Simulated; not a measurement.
The system is EuNi2As2.

```
CELL_PARAMETERS angstrom
-2.04372 2.04372 5.06339
2.04372 -2.04372 5.06339
2.04372 2.04372 -5.06339
ATOMIC_POSITIONS crystal
Eu 0.00000 0.00000 0.00000
As 0.36460 0.36460 0.00000
As 0.63540 0.63540 0.00000
Ni 0.25000 0.75000 0.50000
Ni 0.75000 0.25000 0.50000
```

The cell is a database's computed one.

| Item | Value |
| --- | --- |
| Program | unnamed code |
| Task | relaxation of cell and atoms |
| Functional | PBEsol |
| Potentials or basis | built-in PAW |
| Cutoff | 420 eV (not typed: the program's choice for these potentials) |
| k mesh | 9 × 9 × 9 |
| Occupations | fermi-dirac, width 0.05 eV |
| Spin | collinear spin, ferromagnetic start |
| Starting moments | [7.0, 0.0, 0.0, 1.0, 1.0] μB |

At the start: volume 16.92 Å³/atom.

Q: How do energy, volume and symmetry change on relaxing?

A: It ends after 5 steps and the volume is 16.20 Å³/atom (-4.3 %); space group I4/mmm (No. 139, to 0.05 Å); moment 6.76 μB per cell.

The path:
| step | energy change (eV) | largest force (eV/Å) | volume (Å³) |
| --- | --- | --- | --- |
| 1 | 0.0000 | 0.1175 | 84.59 |
| 2 | -0.0498 | 0.0569 | 80.92 |
| 3 | -0.0500 | 0.0109 | 81.03 |
| 4 | -0.0501 | 0.0002 | 80.98 |
| 5 | -0.0488 | 0.0001 | 80.98 |

Final structure:
```xyz
5
Lattice="-2.0174 2.0174 4.9741 2.0174 -2.0174 4.9741 2.0174 2.0174 -4.9741" Properties=species:S:1:pos:R:3 pbc="T T T"
Eu    0.0000    0.0000    0.0000
As    0.0000    0.0000    3.6635
As    0.0000    0.0000    6.2847
Ni    2.0174    0.0000    2.4870
Ni    0.0000    2.0174    2.4870
```

Caveat: the plane-wave basis is chosen anew once the cell has moved, so the energies of steps on either side of that aren't comparable; without U or exact exchange the f levels are misplaced, which can close gaps and shift moments and volumes; the PAW data sets come from PBE, with cores solved anew for the run's functional, which leaves a small shift of forces and pressure.

Cost: the PBEsol cell relaxation behind this (5 atoms in its input) took 2.2 min (wall time) on 2 threads of AMD EPYC 7R43 (Zen 3), with a peak memory of 0.83 GiB. The command was `dft run input.yaml --threads 2 --pin off --max-ram 5632MiB --backend cpu --events-out ev --progress --plain --runs-dir out`. The host was shared with other jobs. The program was a development build.
